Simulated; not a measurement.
# TaNi3 under changes of volume

One of the cells (12.033 Å³/atom); the others are scaled copies at fixed shape and fractional positions:

```
CELL_PARAMETERS angstrom
0.00000 2.55115 3.70454
2.54639 0.00000 3.70454
2.54639 2.55115 0.00000
ATOMIC_POSITIONS crystal
Ta 0.00000 0.00000 0.00000
Ni 0.75000 0.75000 0.75000
Ni 0.25000 0.25000 0.25000
Ni 0.50000 0.50000 0.50000
```

The cell comes from a database or a generator and needn't be the stable form of this composition.

- Program: an electronic-structure code
- Functional: LDA
- Potentials or basis: built-in PAW
- Cutoff: 420 eV (not typed: the program's choice for these potentials)
- k mesh: 8 × 8 × 8
- Occupations: fermi-dirac, width 0.05 eV
- Spin: collinear spin, ferromagnetic start
- Starting moments: [0.0, 1.0, 1.0, 1.0] μB

| volume (Å³/atom) | energy over the lowest point (meV/atom) | pressure (GPa) |
| --- | --- | --- |
| 11.311 | ? | ? |
| 11.551 | 0.00 | 0.3 |
| 11.792 | 3.67 | -5.0 |
| 12.033 | 14.78 | -9.6 |
| 12.273 | 32.49 | -13.8 |
| 12.514 | 56.13 | -17.5 |
| 12.755 | 85.00 | -20.8 |

Task: What does the run at 11.311 Å³/atom give?

Result: Energy over the lowest point 4.67 meV/atom; pressure 6.1 GPa.

Worked out: A Birch-Murnaghan fit of order 3 (a polynomial in V^(-2/3)) to the other rows has its minimum at 11.56 Å³/atom with B0 = V·E''(V) = 267 GPa and B' = 4.7 at fixed shape and positions, which overstates the stiffness. It gives 4.74 meV/atom at 11.311 Å³/atom, against the run's 4.67, and -dE/dV = 6.2 GPa, against 6.1.

Energies are extrapolated to zero smearing.

Caveats: the PAW data sets come from PBE, with cores solved anew for the run's functional, which leaves a small shift of forces and pressure; the starting moments weren't kept.

Timing: 7 timed runs behind this (LDA single point; inputs of 4 atoms) took 16 to 21 s of wall time each (median 16 s), on 2 threads of Arm Neoverse V2. Launch command: `dft run input.yaml --threads 2 --pin off --max-ram 5632MiB --backend cpu --events-out ev --progress --plain --runs-dir out`. The hosts were shared, so the times are rough. The program was a development build.
